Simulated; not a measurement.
Crystal: SiO2 (Cristobalite).

```
Si O
1.0
     4.98200    0.00000    0.00000
     0.00000    4.98200    0.00000
     0.00000    0.00000    6.96300
Si O
4 8
Direct
  0.79897 0.20103 0.75000
  0.70103 0.70103 0.50000
  0.20103 0.79897 0.25000
  0.29897 0.29897 0.00000
  0.10347 0.23989 0.82187
  0.26011 0.60347 0.07187
  0.89653 0.76011 0.32187
  0.73989 0.39653 0.57187
  0.60347 0.26011 0.92813
  0.76011 0.89653 0.67813
  0.39653 0.73989 0.42813
  0.23989 0.10347 0.17813
```

Base run:

```yaml
Program: an electronic-structure code
Functional: PBE
Potentials_or_basis: built-in PAW
Cutoff: "420 eV (not typed: the program's choice for these potentials)"
k_mesh: 6 × 6 × 4
Occupations: fermi-dirac, width 0.05 eV
Spin: no spin polarisation
```

Its results: band gap on the k mesh 5.76 eV, direct; pressure 6.3 GPa; largest force 0.409 eV/Å.

Task: The run is repeated on the same cell with these changes: functional from PBE to LDA. What comes out?

Result: Band gap on the k mesh 5.52 eV, direct; pressure 0.0 GPa; largest force 0.152 eV/Å.

LDA binds more tightly than PBE, so the same cell stands under less pressure.

Caveats: the cell was measured hot, at 340 K; the PAW data sets come from PBE, with cores solved anew for the run's functional, which leaves a small shift of forces and pressure (some runs).

Wall time of the runs with 12 atoms in the input: LDA band structure, 11 s; PBE band structure, 15 s. They ran on 4 threads of Intel Xeon 6975P-C (Granite Rapids). Launch command: `dft run input.yaml --threads 4 --pin off --max-ram 11264MiB --backend cpu --events-out ev --progress --plain --runs-dir out`. This isn't a like-for-like benchmark. The hosts were shared, so the times are rough. The program was a development build.
